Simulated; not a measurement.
# SiC (Moissanite 3C) (F-43m): band structure with PBE0

Aim: the band structure of SiC (Moissanite 3C) with PBE0.

All numbers are computed with an electronic-structure code; they aren't measurements. Logs are shortened: lines on timing, memory, paths and dates and some standing lists are left out, and cuts for length are marked.

**Experimental background.**

“Insight into the structural, elastic and electronic properties of a new orthorhombic 6O-SiC polytype”, 2020, pmc:7200658 quotes, for a bulk crystal of SiC: band gap 2.4 eV (indirect).

The runs below are set against these values where they give the same quantity.

### 1 The structure

The structure is cubic, space group F-43m (No. 216). The conventional cell has a = 4.358 Å, b = 4.358 Å, c = 4.358 Å, α = 90.00°, β = 90.00°, γ = 90.00°. Around Si (site symmetry -43m) lie 4 C at 1.89 Å. C (site symmetry -43m) is surrounded by 4 Si at 1.89 Å.

### 2 Band structure, PBE0

Contents of input:

```
crystal:
  lattice:
    - [0.0, 2.179, 2.179]
    - [2.179, 0.0, 2.179]
    - [2.179, 2.179, 0.0]
  atoms:
    - { symbol: Si, position: [0.0, 0.0, 0.0] }
    - { symbol: C, position: [0.75, 0.75, 0.75] }
hamiltonian:
  xc: pbe0
  pseudopotentials: { kind: paw }
kpoints:
  mp_grid: { grid: [8, 8, 8] }
  band_path:
    path:
      - [[0.0, 0.0, 0.0], [0.5, 0.0, 0.5], [0.5, 0.25, 0.75], [0.375, 0.375, 0.75], [0.0, 0.0, 0.0], [0.5, 0.5, 0.5], [0.625, 0.25, 0.625], [0.5, 0.25, 0.75], [0.5, 0.5, 0.5], [0.375, 0.375, 0.75]]
      - [[0.625, 0.25, 0.625], [0.5, 0.0, 0.5]]
    npoints: 4
scf:
  occupations: { method: fermi_dirac, width: 0.05 }
  n_extra_bands: 6
output:
  forces: true
  stress: true
  eigenvalues: true
  fatbands: false
```

Potentials or basis: built-in PAW.

Log:

```text
Warning: output.stress: scf.convergence.dr2_threshold = 1e-7 eV (the SCF's general default) is looser than the 2e-10 eV advised for a printed stress (1e-10 eV for each atom of the cell: 2). What an SCF threshold leaves in a stress goes as its square root, and in the free energy as the threshold itself, and one threshold admits the most on a small cell: of the crystals measured, under no hybrid functional and no lock of the moments, on runs that ended without the residual-converged pass, on stresses that held no estimate of that error, the worst erred by over 100 MPa in a component at 1e-7 eV an atom and by under 5 at 1e-10. Set scf.convergence.dr2_threshold to 2e-10 eV or tighter. The threshold is an SCF's pass mark: one that does not reach it within its budget of iterations ends unconverged, or closes short of it on a stop that the run arms, and scf.convergence.dr2_threshold's page says what that costs each kind of run
Warning: output.stress: scf.exx.energy_threshold = 1e-6 eV is looser than the 2e-8 eV advised for a stress under a hybrid functional (1e-8 eV for each atom of the cell: 2). Every SCF of the exchange loop can meet its threshold on dr2 while the loop round them stops early: no threshold on dr2 bounds what that leaves in the stress. Set scf.exx.energy_threshold to 2e-8 eV or tighter. The threshold is the loop's pass mark: a loop that does not reach it within its budget of cycles ends unconverged, and scf.exx.energy_threshold's page has the law
scf.n_extra_bands = 6 over 4 filled bands (N_el = 8.0): the run solves 10 bands
GPUs: using 1 of 1 available (devices: 1).
Engine: dft, x86_64-unknown-linux-gnu
Pseudopotentials: kind: paw
Pseudopotential: Si, paw, valence charge 4, recommended cutoff 420 eV (normal), Si.paw
Pseudopotential: C, paw, valence charge 4, recommended cutoff 420 eV (normal), C.paw
Functional definition: PBE0
  parameter a = 0.25
  parameter kappa = 0.804
  parameter beta = 0.06672455060314922
  exchange = (1 - a)*pbe_x(kappa = kappa, mu = beta*pi^2/3) + a*exact_x
  correlation = pbe_c(beta = beta)
device memory: the entry about to start is reckoned to put 0.4 GiB on a device that reports 42.1 GiB free (of which the cap on the GPU budget leaves the run 18.0 GiB)
GPU FFT provider: cuFFT
GPU libraries: cuBLAS 13.8.2, cuFFT 12.4.0, cuSOLVER 12.3.4
Crystal: 2 atoms, lattice volume = 20.692 Å³
Basis set: ecut = 420 eV, 411 PW (Γ), exchange–correlation on 48×48×48 points (8 copies of the dense FFT grid, shifted against one another)
Bands: 10, of which v1, the nominal top of the filled ones, is band 4 counted from 1 (3 counted from 0)
Symmetry: 24 space group operations
Space group: F-43m (ITA 216), of the structure as read, at distance tolerance 2.7e-5 Å
k-points: 29 of 512 (time reversal used)
Non-local potential: Si, projectors of the file, l = 0: 2, l = 1: 2, l = 2: 2
Non-local potential: C, projectors of the file, l = 0: 2, l = 1: 2, l = 2: 1
PAW form: soft (Blöchl's): semilocal exchange-correlation on the pseudo side does not see the compensation charge
PAW frozen core: Si, regenerated for the run's functional, and the local potential with it (the file was generated under x = pbe(κ = 0.804, μ = 0.2195149727645171), c = pbe(β = 0.06672455060314922))
PAW frozen core: C, regenerated for the run's functional, and the local potential with it (the file was generated under x = pbe(κ = 0.804, μ = 0.2195149727645171), c = pbe(β = 0.06672455060314922))
PAW one-centre angular grid: Si, 110 points (default); XC on 64 Gauss nodes
PAW one-centre angular grid: C, 110 points (default); XC on 64 Gauss nodes
Initial density: superposition of atomic densities (neutral atoms: chi_scale 0, normalization atom), corrected by the library's trained network
Initial wavefunctions: pseudopotential atomic-orbital guess
GPU buffer pool allocated for 13824 grid points (all kernels)
GPU transforms: local potential and band sums: pruned to the plane-wave sphere, on 24×24×24
Functional: x = pbe(κ = 0.804, μ = 0.2195149727645171), c = pbe(β = 0.06672455060314922), warm-up for x = 0.75 pbe(κ = 0.804, μ = 0.2195149727645171) + 0.25 exact, c = pbe(β = 0.06672455060314922)
[... 30 lines left out ...]
Exchange kernel: α = 0.2500, full range, Wigner–Seitz truncation, v(0) = 16722.1931 eV·Å³, q-mesh 8×8×8, nearest image of the exchange supercell L = 24.65 Å, pair-density grid 12×12×12, without the augmentation charges, whose exchange is taken in its separable form by FFT convolution over the k-point mesh (sized by the pseudopotential files, 18×18×18 at the most), smooth part of the exact exchange by density-matrix convolution in up to 2.02 GiB of GPU memory as planned if the GPU has room (build and FFT work areas not counted)
Frozen-core exchange: fock
SCF iter   1: F=—  HF=-888.022387 eV  |F-HF|=—  |Δ(HF+E_count)|=         —  Δρ=2.57e-5  dr2=1.25e-7  ethr=2.84e-7  ⟨swp⟩=3.6  Hψ=657  notcnv=0
preconditioner: auto → none  [insulator: Δε(μ)=2.947 eV  Ē_g=19.118 eV  σ=0.050 eV  W_gap=1.00  n_scr=0 (ndim 8)  ℏωp=23.1 eV  f_vac=0.000  D(μ)=0.00/eV (n_scr^D=0)]
SCF iter   2: F=-888.022387 eV  HF=-888.022387 eV  |F-HF|=3.17e-9  |Δ(HF+E_count)|=   1.99e-8  Δρ=8.80e-6  dr2=8.66e-9  ethr=1.47e-9  ⟨swp⟩=3.0  Hψ=474  notcnv=0
SCF 3 converged in 2 iterations: F = -888.022387 eV  dr2 = 8.66e-9
  Residual-converged pass: ⟨swp⟩=3.0  Hψ=521  notcnv=0  max |occ|·‖R‖ = 2.2e-6 eV (tolerance 2.4e-6 eV)  dr2=8.61e-9  dr2_onsite=3.08e-10  max |Δocc| = 5.9e-22
hybrid outer 2: dexx = +3.630e-8 eV, tail = 1.89e-8 eV, Δε = 1.13e-3 eV (about 9.38e-5 eV left of the loop's levels)
device memory: the entry about to start is reckoned to put 0.3 GiB on a device that reports 43.1 GiB free (of which the cap on the GPU budget leaves the run 18.0 GiB)
NSCF: frozen V_eff on 42 k-points, pencils in batches of 32, up to order 48
hybrid SCF converged: 2 outer / 8 inner (+2 warm-up), last move |dexx| = 3.63e-8 eV, tail = 1.89e-8 eV
Stability not checked: this state was not tested for a lower state beside it, because the functional holds exact exchange (a hybrid, or Hartree-Fock), whose exchange loop this test does not read (fock_operator; see scf.lower_state_search)
Free energy (F): -888.022387 eV
Frozen-core exchange: fock
Harris-Foulkes:  -888.022387 eV  (|F-HF|=3.17e-9)
Internal energy: -888.022387 eV  (E = F + TS)
E sigma→0 (E₀):  -888.022387 eV
Fermi energy:    9.975720 eV
--- Per-component energies (eV) ---
  E_band       = 15.840180
  E_kinetic    = 135.729625
  E_local      = -103.336326  (includes V_loc(G=0)·N_el)
  E_nonlocal   = 50.565892
  E_hartree    = 32.153992
  E_xc         = -81.852470
  E_vxc        = -85.045635  (∫ρ·V_xc dr)
  E_exx        = -18.490604  (= α·E_x^exact, valence–valence)
  E_paw        = -617.934920  (= ΣΔE_a)
  E_vpaw       = -9.400175  (= ΣTr[D̂ρ^β])
  E_aug_tail   = 0.000011  (compensation charges beyond the density's cutoff)
  E_ewald      = -284.783780
  E_core_change = -0.073806  (= ΣΔE_core)
  E_smearing   = -0.000000  (= −TS)
  E_closure    = -0.000000  (closes the sum)
  Σ components = -888.022387   (vs F -888.022387, Δ=1.14e-13)
--- Forces (eV/Å), atoms counted from 1 ---
  atom   1  Si    -0.00000000     0.00000000    -0.00000000
  atom   2  C      0.00000000    -0.00000000    -0.00000000
  max |Σ_I F_I| component: 1.85e-16 eV/Å
--- Stress (GPa, compression-positive) ---
       -1.592437       0.000000      -0.000000
        0.000000      -1.592437       0.000000
       -0.000000       0.000000      -1.592437
  P = ⅓ Tr σ = -1.5924 GPa (-15.924 kbar)
--- Band table (eV; the first three rows and the last of 29) ---
  k-point 0: bands = ["-8.5359", "8.4981", "8.4981", "8.4981", "16.7544", "17.8413", "17.8413", "17.8413", "25.3002", "25.3002"]
  k-point 1: bands = ["-8.2048", "6.8735", "8.2792", "8.2792", "16.9764", "18.2300", "18.2300", "18.4534", "23.9970", "23.9970"]
  k-point 2: bands = ["-7.2370", "3.7577", "7.8332", "7.8332", "16.4495", "18.4923", "18.4923", "20.1329", "23.8478", "23.8478"]
  k-point 28: bands = ["-2.8781", "0.7750", "3.0116", "3.4047", "15.5859", "20.1743", "20.2966", "20.3013", "25.4185", "28.5187"]
```

Wall time 41 s (1 × NVIDIA H100 80GB HBM3 with 2 threads of AMD EPYC 7R13 (Zen 3), shared host); peak memory 1.8 GiB.

Results:

* Free energy: -888.0224 eV
* Pressure: -1.6 GPa
* Band gap on the k mesh: 2.95 eV, indirect (least direct gap 6.45 eV)
* Band gap along the path: 2.95 eV, indirect (least direct gap 6.45 eV)

Levels at the corners of the path, in eV from the valence-band top:
```
point  band 2  band 3  band 4  band 5  band 6  band 7
    Γ    0.00    0.00    0.00    8.26    9.34    9.34
    X   -8.59   -3.50   -3.50    2.95    6.10   16.69
    W   -7.72   -5.49   -5.09    7.09   11.68   11.80
    K   -8.00   -6.07   -2.85    4.82    9.83   14.28
    Γ    0.00    0.00    0.00    8.26    9.34    9.34
    L   -9.40   -1.16   -1.16    7.37    9.23    9.23
    U   -8.00   -6.07   -2.85    4.82    9.83   14.28
    W   -7.72   -5.49   -5.09    7.09   11.68   11.80
    L   -9.40   -1.16   -1.16    7.37    9.23    9.23
    K   -8.00   -6.07   -2.85    4.82    9.83   14.28
    U   -8.00   -6.07   -2.85    4.82    9.83   14.28
    X   -8.59   -3.50   -3.50    2.95    6.10   16.69
```

Caveat: the PAW data sets come from PBE, with cores solved anew for the run's functional, which leaves a small shift of forces and pressure; the thresholds are loose for stress.

### 3 How close it comes

Step 2. A measured gap of SiC is 2.4 eV (indirect; quoted in “Insight into the structural, elastic and electronic properties of a new orthorhombic 6O-SiC polytype”, 2020, pmc:7200658); the calculated 2.95 eV misses it by +0.55 eV. The value is that of PBE0, without temperature or zero-point motion.
